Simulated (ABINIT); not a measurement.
Write the native input for ABINIT 10.8.3 (patched build) that does the following.

```yaml
Task: single point
Functional: LDA
Potentials_or_basis: JTH PAW LDA v2.0
Cutoff: 544 eV
k_mesh: 4 × 4 × 4
Occupations: fermi-dirac, width 0.05 eV
Spin: no spin polarisation
Fine-grid_cutoff: 1088.46 eV
```

TaC:

```xyz
2
Lattice="0.0000 2.2230 2.2230 2.2230 0.0000 2.2230 2.2230 2.2230 0.0000" Properties=species:S:1:pos:R:3 pbc="T T T"
Ta    0.0000    0.0000    0.0000
C     2.2230    2.2230    2.2230
```

One way to write it, as run:

run.abi

```
# Pseudopotentials
pp_dirpath "./"
pseudos "Ta.LDA_PW-JTH.xml, C.LDA_PW-JTH.xml"

# Structure
acell 3.1437967492 3.1437967492 3.1437967492 Angstrom
rprim
     0.0000000000     0.7071067812     0.7071067812
     0.7071067812     0.0000000000     0.7071067812
     0.7071067812     0.7071067812     0.0000000000
ntypat 2
znucl 73 6
natom 2
typat 1 2
xred
     0.0000000000     0.0000000000     0.0000000000
     0.5000000000     0.5000000000     0.5000000000

# Plane-wave basis
ecut 20.0
pawecutdg 40.0

# k points
kptopt 1
ngkpt 4 4 4
nshiftk 1
shiftk 0.0 0.0 0.0

# Exchange and correlation
ixc 7

# Bands and occupations
nband 13
occopt 3
tsmear 0.00183747

# SCF cycle
nstep 100
tolvrs 1.0e-9

# Output
iomode 3
prtwf 0
prteig 0
prtebands 0
enunit 2
prtvol 2
prtden 1
prtvha 1
prtvclmb 1
prtpot 1
```

Potentials or basis: JTH PAW LDA v2.0.

Command:

```bash
$ abinit run.abi > log 2>&1
```

It gave:

- Pressure: -6.8 GPa
- Band gap on the k mesh: none (metal or under the smearing width)
- Valence electrons inside the program's atomic spheres: Ta 10.73; C 2.50

Caveat: the k mesh is coarse (spacing up to 0.61 Å⁻¹), so the values aren't converged.

Run time: 3.6 s on 1 thread of Arm Neoverse V2, on a shared host, peak memory 0.11 GiB.
